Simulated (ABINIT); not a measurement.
Write the native input for ABINIT 10.8.3 (patched build) that does the following.

| Property | Result |
| --- | --- |
| Task | relaxation of cell and atoms |
| Functional | LDA |
| Potentials or basis | JTH PAW LDA v2.0 |
| Cutoff | 626 eV |
| k mesh | 10 × 10 × 12 |
| Occupations | fermi-dirac, width 0.05 eV |
| Spin | no spin polarisation |
| Cell freedom (optcell) | 2 |
| Cutoff smearing ecutsm (Ha) | 0.5 |
| Optimiser (ionmov) | 2 |
| Force stop (Ha/bohr) | 0.0005 |
| Fine-grid cutoff | 1224.51 eV |

LiO:

```
CELL_PARAMETERS angstrom
2.67161 0.00000 0.00000
0.00000 2.67161 0.00000
0.00000 0.00000 2.13188
ATOMIC_POSITIONS crystal
O 0.50000 0.50000 0.50000
Li 0.00000 0.00000 0.00000
```

The cell comes from a database or a generator and needn't be the stable form of this composition.

These files were run (other wordings do the same):

run.abi

```
pp_dirpath "./"
pseudos "O.LDA_PW-JTH.xml, Li.LDA_PW-JTH.xml"

acell 3*1.0
rprim
     5.0486036529     0.0000000000     0.0000000000
     0.0000000000     5.0486036529     0.0000000000
     0.0000000000     0.0000000000     4.0286731100
ntypat 2
znucl 8 3
natom 2
typat 1 2
xred
     0.5000000000     0.5000000000     0.5000000000
     0.0000000000     0.0000000000     0.0000000000
chkprim 0
chksymtnons 0
tolsym 1.0e-6

ecut 23.0
pawecutdg 45.0

kptopt 1
ngkpt 10 10 12
nshiftk 1
shiftk 0.0 0.0 0.0

ixc 7

nband 9
occopt 3
tsmear 0.00183747

nstep 100
tolvrs 1.0e-9

iomode 3
prtwf 0
prtden 0
prteig 0
prtebands 0

ionmov 2
ntime 60
tolmxf 0.0005
optcell 2
dilatmx 1.08
ecutsm 0.5
```

Potentials or basis: JTH PAW LDA v2.0.

Launch:

```console
$ abinit run.abi > log 2>&1
```

Results of the run:

```json
{
  "Relaxed volume": "6.79 Å³/atom",
  "Relaxed cell": "a = 2.623 Å, b = 2.623 Å, c = 1.974 Å, α = 90.00°, β = 90.00°, γ = 90.00°",
  "Space group after relaxing (to 0.05 Å)": "P4/mmm (No. 123)",
  "Energy gained by relaxing": "38.5 meV/atom",
  "Ionic steps": "7",
  "Pressure after relaxing": "0.0 GPa",
  "Band gap on the k mesh": "none (metal or under the smearing width)",
  "Valence electrons inside the program's atomic spheres": "O 4.43; Li 2.13"
}
```

Caveat: an odd number of electrons without spin polarisation forces a metal; a magnetic or distorted state may lie lower.

Run time: 78 s on 1 thread of Arm Neoverse V2, with other jobs on the host, peak memory 0.09 GiB.
